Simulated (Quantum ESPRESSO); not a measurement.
EuMn2P2: equation of state with PBEsol

Crystal: EuMn2P2.

```xyz
5
Lattice="4.1430 0.0000 0.0000 -2.0715 3.5879 0.0000 0.0000 0.0000 7.0340" Properties=species:S:1:pos:R:3 pbc="T T T"
Eu    0.0000    0.0000    0.0000
Mn    2.0715    1.1960    2.6729
Mn    0.0000    2.3920    4.3611
P     2.0715    1.1960    5.2052
P     0.0000    2.3920    1.8288
```

```
Program             : Quantum ESPRESSO 7.5
Task                : equation of state
Functional          : PBEsol
Potentials or basis : SSSP 1.3 efficiency PBE
Cutoff              : 884 eV
Density cutoff      : 10612 eV
k mesh              : 8 × 8 × 4
Occupations         : fermi-dirac, width 0.05 eV
Spin                : collinear spin, ferromagnetic start
Starting moments    : [7.0, 4.0, 4.0, 0.0, 0.0] μB
Mixing beta         : 0.3
Most SCF iterations : 120
SCF threshold       : 1e-09 Ry
```

```yaml
Equilibrium_volume: "17.70 Å³/atom (rough: see the caveat)"
Bulk_modulus_at_fixed_shape_and_positions: 216 GPa (rough)
```

Energy against volume, from the lowest point:
| volume (Å³/atom) | energy (meV/atom) |
| --- | --- |
| 19.657 | 0.00 |
| 20.075 | 32.02 |
| 20.494 | 64.11 |
| 20.912 | 95.68 |
| 21.330 | 125.77 |
| 21.748 | 153.14 |

All runs of the series together: 39 min on 2 threads of AMD EPYC 7R43 64-Core Processor (Zen 3) (shared host).

Caveat: the potentials were made for another functional, which shifts forces and pressure; the fit is doubtful: noisy points or a state that changes with volume; the minimum lies near or beyond the end of the volumes run; the cell was scaled at fixed shape and fractional positions, which overstates the stiffness of a crystal with free parameters, most of all of layers and chains; without U or exact exchange the f levels are misplaced, which can close gaps and shift moments and volumes. The state reached can hang on the start; a lower one may exist.
